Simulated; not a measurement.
Relaxation of InCu2

Theory: DFT r2SCAN, scalar-relativistic, plane waves, PAW. (500 eV cutoff, 12×12×8 k-mesh, Gaussian smearing of 0.10 eV, no spin polarisation)

What was changed: uniaxial strain along c, with a, b and atoms relaxed: -4.5 %.

Command:

```bash
dft run input.yaml --threads 1 --pin off --max-ram 2560MiB --backend cpu --events-out ev --progress --plain --runs-dir out
```

Input:

```yaml
crystal:
  lattice:
    - [4.4640970584, 0.0, 0.0]
    - [-2.2320485292, 3.8660214576, 0.0]
    - [0.0, 0.0, 5.0487702037]
  atoms:
    - { symbol: In, position: [0.3333333333, 0.6666666667, 0.75] }
    - { symbol: In, position: [0.6666666667, 0.3333333333, 0.25] }
    - { symbol: Cu, position: [0.3333333334, 0.6666666666, 0.25] }
    - { symbol: Cu, position: [0.6666666666, 0.3333333334, 0.75] }
    - { symbol: Cu, position: [0.0, 0.0, 0.0] }
    - { symbol: Cu, position: [0.0, 0.0, 0.5] }
basis:
  ecutwfc: 500
kpoints:
  mp_grid: { grid: [12, 12, 8] }
hamiltonian:
  xc: r2scan
scf:
  occupations: { method: gaussian, width: 0.1 }
output:
  forces: true
  stress: true
  eigenvalues: true
relax:
  adjacent_minimum: "off"
  f_tol: 0.008
  max_steps: 40
  cell: { stress_tol: 0.015, fix: [c, angles] }
```

F is the free energy. Steps run on the plane waves of an earlier cell, but the last one, and at times one on the way, on a freshly chosen basis, so a repeated geometry can differ a little in energy. The held parts of the cell keep their stress, so P needn't end at zero.

Steps:

```csv
step,F − F(1) (eV),largest force component (eV/Å),V (Å³/atom),P (GPa)
1,0.0000,0.000,14.522,3.51
2,-0.0054,0.000,14.353,4.96
3,-0.0054,0.000,14.367,4.83
4,-0.0050,0.000,14.367,4.82
```

Relaxed structure:

```cif
data_structure
_symmetry_space_group_name_H-M 'P 1'
_symmetry_Int_Tables_number 1
_cell_length_a 4.4402
_cell_length_b 4.4402
_cell_length_c 5.0488
_cell_angle_alpha 90.000
_cell_angle_beta 90.000
_cell_angle_gamma 120.000
_cell_volume 86.20
loop_
_atom_site_label
_atom_site_type_symbol
_atom_site_fract_x
_atom_site_fract_y
_atom_site_fract_z
_atom_site_occupancy
In1 In 0.33333 0.66667 0.75000 1
In2 In 0.66667 0.33333 0.25000 1
Cu1 Cu 0.33333 0.66667 0.25000 1
Cu2 Cu 0.66667 0.33333 0.75000 1
Cu3 Cu 0.00000 0.00000 0.00000 1
Cu4 Cu 0.00000 0.00000 0.50000 1
```

It takes space group P6_3/mmc (No. 194, hexagonal). The conventional cell has a = 4.440 Å, b = 4.440 Å, c = 5.049 Å, α = 90.00°, β = 90.00°, γ = 120.00°. Around In (site symmetry -6m2) lie 11 Cu at 2.52 to 2.86 Å. Around Cu (site symmetry -6m2) lie 5 In at 2.52 to 2.56 Å and 6 Cu at 2.86 Å. Cu (site symmetry -3m) has 8 Cu at 2.52 to 2.86 Å and 6 In at 2.86 Å as nearest neighbours.

The run converged. Time: 4.9 min on 1 thread of Oxide Virtual Turin-like Processor (Zen 5), with other jobs on the host, peak memory 1.3 GiB.